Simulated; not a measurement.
# Al2O3: rigid cleavage

All numbers below come from an electronic-structure code, DFT LDA, scalar-relativistic, plane waves, PAW. The runs took a 420 eV cutoff, a Γ-centred 8×5×3 mesh and Gaussian smearing (0.05 eV). No spin polarisation. Energies are free energies at this smearing, counted from the undisturbed cell; pressure is positive in compression.

The undisturbed cell (relaxed at this level; this form isn't the usual structure):

```yaml
crystal:
  lattice:
    - [0.00000, 0.00000, -2.97459]
    - [-4.59259, 0.00000, 0.00000]
    - [0.00000, 9.57312, 0.00000]
  atoms:
    - { symbol: Al, position: [0.50000, 0.58612, 0.74650] }
    - { symbol: Al, position: [0.50000, 0.41388, 0.08450] }
    - { symbol: Al, position: [0.00000, 0.08612, 0.58450] }
    - { symbol: Al, position: [0.00000, 0.91388, 0.24650] }
    - { symbol: O, position: [0.50000, 0.26844, 0.63819] }
    - { symbol: O, position: [0.00000, 0.00000, 0.41550] }
    - { symbol: O, position: [0.00000, 0.23156, 0.13819] }
    - { symbol: O, position: [0.00000, 0.76844, 0.69281] }
    - { symbol: O, position: [0.50000, 0.73156, 0.19281] }
    - { symbol: O, position: [0.50000, 0.50000, 0.91550] }
```

The cut lies on the cell's a–b face, a (0 1 0) plane (indices in the standard cell, whose axes needn't be the Cartesian ones shown) of area 13.66 Å², between layers 1.62 Å apart. Vector c is lengthened by d along the normal with the atoms' Cartesian places fixed: one unrelaxed cut a cell.

```
d (Å) energy (J/m²) traction dE/dd (GPa) gap on the mesh (eV)
-0.30           2.66                -229.9                  3.38
-0.15           0.50                 -75.8                  3.46
 0.00           0.00                   0.0                  3.47
 0.25           0.74                  48.4                  2.36
 0.50           2.11                  57.6                  1.19
 0.75           3.51                  53.5                  0.12
 1.00           4.70                  41.2                  0.00
 1.50           6.16                  19.6                  0.00
 2.00           6.82                   8.5                  0.00
 3.00           7.27                   2.3                  0.00
 4.50           7.47                   0.8                  0.00
 6.00           7.55                   0.4                  0.00
```

Where the gap reads zero the k-mesh, chosen for the insulator, is on the coarse side.

Cost: 12 runs of about 3 core-minutes in all, on Intel Xeon Platinum 8488C (Sapphire Rapids) (shared hosts).